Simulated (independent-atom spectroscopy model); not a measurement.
Simulated survey. Each area is atoms × Dirac-Hartree-Slater cross section × dipole angular factor (unpolarised light) × TPP-2M mean free path, with flat transmission and tabulated elemental binding energies, so there are no chemical shifts. The TPP-2M gap parameter is set to 0, which shortens the paths if the solid is an insulator. At this photon energy non-dipole terms are ignored and TPP-2M is extrapolated. Listed are full shells bound by more than 14 eV, with kinetic energy above 150 eV and area above 1 % of the strongest (a doublet is listed only if both partners pass the cuts on binding and kinetic energy, and then whole if its stronger partner passes 1 %); Auger lines and the 2s levels of N, O and F are left out, and shallow levels are bands in real solids. Conditions: photon energy 9251.7 eV, 90° between source and analyser; density 4.864 g/cm³.

Task: Every element of the compound shows at least one peak. Which elements are present, and in what ratio?

```csv
binding energy (eV),relative intensity
17.0,1.1
19.8,0.67
37.8,1.1
109.0,3.4
149.7,1.3
206.5,7.3
223.2,4.2
291.0,5.9
398.7,1.1
403.6,0.61
498.0,6.1
883.8,9.6
902.4,7.2
1187.0,31.7
1274.0,18.2
1436.0,22.3
1839.0,16.4
4492.0,51.8
5723.0,100.0
6164.0,52.6
6548.0,41.1
```

In this model the signal per atom, relative to the largest, is 1.00 for the peak at 5723.0, 0.164 for the peak at 1839.0, 0.518 for the peak at 4492.0.

Result: CeScSi. Assignments: 17.0 Ce 5p3/2, 19.8 Ce 5p1/2, 37.8 Ce 5s, 109.0 Ce 4d, 149.7 Si 2s, 206.5 Ce 4p3/2, 223.2 Ce 4p1/2, 291.0 Ce 4s, 398.7 Sc 2p3/2, 403.6 Sc 2p1/2, 498.0 Sc 2s, 883.8 Ce 3d5/2, 902.4 Ce 3d3/2, 1187.0 Ce 3p3/2, 1274.0 Ce 3p1/2, 1436.0 Ce 3s, 1839.0 Si 1s, 4492.0 Sc 1s, 5723.0 Ce 2p3/2, 6164.0 Ce 2p1/2, 6548.0 Ce 2s. Intensity over signal per atom gives Ce 100.0/1.00 ≈ 100, Si 16.4/0.164 ≈ 100, Sc 51.8/0.518 ≈ 100, in the ratio 1 : 1 : 1.
